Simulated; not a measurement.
YSi:

```
Y Si
1.0
     2.14330   -5.28377    0.00000
     2.14330    5.28377    0.00000
     0.00000    0.00000    3.83365
Y Si
2 2
Direct
  0.85937 0.14063 0.25000
  0.14063 0.85937 0.75000
  0.57552 0.42448 0.25000
  0.42448 0.57552 0.75000
```

The cell is a database's computed one.

```yaml
Program: an electronic-structure code
Task: relaxation of cell and atoms
Functional: PBEsol
Potentials_or_basis: built-in PAW
Cutoff: "420 eV (not typed: the program's choice for these potentials)"
k_mesh: 7 × 7 × 7
Occupations: fermi-dirac, width 0.05 eV
Spin: no spin polarisation
```

At the start: volume 21.71 Å³/atom.

Q: Where does the relaxation end?

A: It ends after 6 steps and the volume is 21.07 Å³/atom (-2.9 %); space group Cmcm (No. 63, to 0.05 Å).

The path:
```csv
step,energy change (eV),largest force (eV/Å),volume (Å³)
1,0.0000,0.0690,86.83
2,-0.0230,0.0149,84.54
3,-0.0233,0.0109,84.27
4,-0.0233,0.0064,84.28
5,-0.0233,0.0038,84.29
6,-0.0231,0.0038,84.29
```

Final structure:
```yaml
crystal:
  lattice:
    - [2.11507, -5.22768, 0.00000]
    - [2.11507, 5.22768, 0.00000]
    - [0.00000, 0.00000, 3.81164]
  atoms:
    - { symbol: Y, position: [0.85972, 0.14028, 0.25000] }
    - { symbol: Y, position: [0.14028, 0.85972, 0.75000] }
    - { symbol: Si, position: [0.57601, 0.42399, 0.25000] }
    - { symbol: Si, position: [0.42399, 0.57601, 0.75000] }
```

Caveat: the plane-wave basis is chosen anew once the cell has moved, so the energies of steps on either side of that aren't comparable; the PAW data sets come from PBE, with cores solved anew for the run's functional, which leaves a small shift of forces and pressure.

Cost: the PBEsol cell relaxation behind this (4 atoms in its input) took 7.8 s on 2 threads of AMD EPYC 9R45 (Zen 5), with a peak memory of 0.49 GiB. The command was `dft run input.yaml --threads 2 --pin off --max-ram 5632MiB --backend cpu --events-out ev --progress --plain --runs-dir out`. The host was shared, so the time is rough. The program was a development build.
